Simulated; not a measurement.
## Harmonic thermodynamics of BeTe

Theory: DFT PBE, scalar-relativistic, plane waves, PAW. Cutoff 420 eV, 8×8×8 k-points (Γ-centred), fixed occupations. No spin polarisation. Phonons by linear response, acoustic sum rule imposed.

Equilibrium structure at this level:
```cif
data_structure
_symmetry_space_group_name_H-M 'F-43m'
_symmetry_Int_Tables_number 216
_cell_length_a 5.6639
_cell_length_b 5.6639
_cell_length_c 5.6639
_cell_angle_alpha 90.000
_cell_angle_beta 90.000
_cell_angle_gamma 90.000
_cell_volume 181.70
loop_
_atom_site_label
_atom_site_type_symbol
_atom_site_symmetry_multiplicity
_atom_site_Wyckoff_symbol
_atom_site_fract_x
_atom_site_fract_y
_atom_site_fract_z
_atom_site_occupancy
Be1 Be 4 a 0.00000 0.00000 0.00000 1
Te1 Te 4 c 0.25000 0.25000 0.25000 1
```

It was relaxed at this level from a cell as deposited in COD. Spin–orbit coupling is left out, which matters for heavy elements.

Force constants from linear response on a 4×4×4 q mesh, interpolated to a fine mesh.

Phonon density of states, in bins of 10 cm⁻¹:
(bin centre (cm⁻¹), share of modes (%)): (5, 0.0), (15, 0.1), (25, 0.2), (35, 0.4), (45, 0.7), (55, 1.3), (65, 2.5), (75, 5.1), (85, 6.0), (95, 7.6), (105, 5.6), (115, 4.3), (125, 3.6), (135, 4.2), (145, 7.2), (155, 1.3), (165, 0.0), (175, 0.0), (185, 0.0), (195, 0.0), (205, 0.0), (215, 0.0), (225, 0.0), (235, 0.0), (245, 0.0), (255, 0.0), (265, 0.0), (275, 0.0), (285, 0.0), (295, 0.0), (305, 0.0), (315, 0.0), (325, 0.0), (335, 0.0), (345, 0.0), (355, 0.0), (365, 0.0), (375, 0.0), (385, 0.0), (395, 0.0), (405, 0.0), (415, 8.3), (425, 7.2), (435, 10.0), (445, 7.6), (455, 0.3), (465, 1.9), (475, 4.3), (485, 5.6), (495, 2.8), (505, 1.3), (515, 0.7), (525, 0.2)

Task: Give the zero-point energy per atom.

Result: 51.4 meV.

Task: How large are the vibrational entropy and heat capacity at 300 K?

Result: S = 3.23 k_B and C_V = 2.50 k_B per atom, 83 % of the Dulong–Petit value.

Task: Tabulate them against temperature.

Result:
```tsv
T (K)	F_vib (meV/atom)	S (k_B/atom)	C_V (k_B/atom)
100	47.7	1.11	1.34
200	32.8	2.29	2.10
300	8.8	3.23	2.50
400	-22.3	3.98	2.69
500	-59.4	4.59	2.80
600	-101.2	5.11	2.85
700	-147.2	5.55	2.89
800	-196.7	5.94	2.92
900	-249.4	6.28	2.93
1000	-304.9	6.59	2.95
```

A run of the PBE phonon calculation behind this took 4.5 min of wall time on one thread of Arm Neoverse V2, with a peak memory of 0.93 GiB. The command was `dft run input.yaml --threads 1 --pin off --max-ram 2560MiB --backend cpu --events-out ev --progress --plain --runs-dir out`. The host was shared, and the program was a development build.
